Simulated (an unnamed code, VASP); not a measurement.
## MoP in VASP and in the unnamed code

INCAR

```
SYSTEM = MoP
  PREC = Accurate
  ENCUT = 520
  EDIFF = 1E-6
  ISMEAR = -1
  SIGMA = 0.05
  LREAL = .FALSE.
  LASPH = .TRUE.
  NELM = 100
  ALGO = Normal
  ISIF = 2
  LWAVE = .FALSE.
  LCHARG = .FALSE.
  GGA = PE
```

File KPOINTS:

```
Automatic mesh
0
G
  10 10 8
  0 0 0
```

Contents of POSCAR:

```
MoP
1.0
    3.2230000000     -0.0161150000      0.0000000000
   -1.6254559994      2.7992573764      0.0000000000
    0.0000000000      0.0000000000      3.1910000000
Mo P
1 1
Direct
    0.0000000000      0.0000000000      0.0000000000
    0.3333333333      0.6666666667      0.5000000000
```

Contents of input.yaml:

```yaml
crystal:
  lattice:
    - [3.223, -0.016115, 0.0]
    - [-1.6254559994, 2.7992573764, 0.0]
    - [0.0, 0.0, 3.191]
  atoms:
    - { symbol: Mo, position: [0.0, 0.0, 0.0] }
    - { symbol: P, position: [0.3333333333, 0.6666666667, 0.5] }
hamiltonian:
  xc: pbe
  pseudopotentials: { kind: paw }
kpoints:
  mp_grid: { grid: [10, 10, 8] }
scf:
  occupations: { method: fermi_dirac, width: 0.05 }
output:
  forces: true
  stress: true
  eigenvalues: true
  write_density: true
  write_potential: true
  elf: true
  volumetric_format: npy
```

Change from the starting cell: strain = -0.01.

Alike in both runs: task single point; functional PBE; k mesh 10 × 10 × 8; occupations fermi-dirac, width 0.05 eV; no spin polarisation.

```csv
,VASP,unnamed code
version,VASP 6.6.1,unnamed code
potentials or method,"VASP PAW PBE potentials, release 64 (Mo_sv, P)",unnamed-code PAW
plane-wave cutoff (eV),520,420
valence electrons in the cell,19,19
```

|  | VASP | unnamed code | unnamed code less VASP |
| --- | --- | --- | --- |
| gap on the k mesh at the Fermi level (eV) | none | none | - |
| pressure (GPa) | 2.7 | 2.6 | -0.10 |
| largest component of the traceless stress (GPa) | 1.41 | 1.40 | -0.003 |
| rms of the force components (eV/Å) | 0.043 | 0.043 | 0.0000 |

Atom by atom the forces differ by 0.000 eV/Å (rms over components). A gap of «none» marks a metal or a gap that the smearing closes.

Time and hardware:

- unnamed code: 7.5 s of wall time on 2 threads of an Arm Neoverse V1, started by `dft run input.yaml --threads 2 --pin off --max-ram 5632MiB --backend cpu --events-out ev --progress --plain --runs-dir out`.

Each run was timed once on a host shared with other jobs, which can slow it. A time includes anything else that the run computed. The unnamed code was a development build.
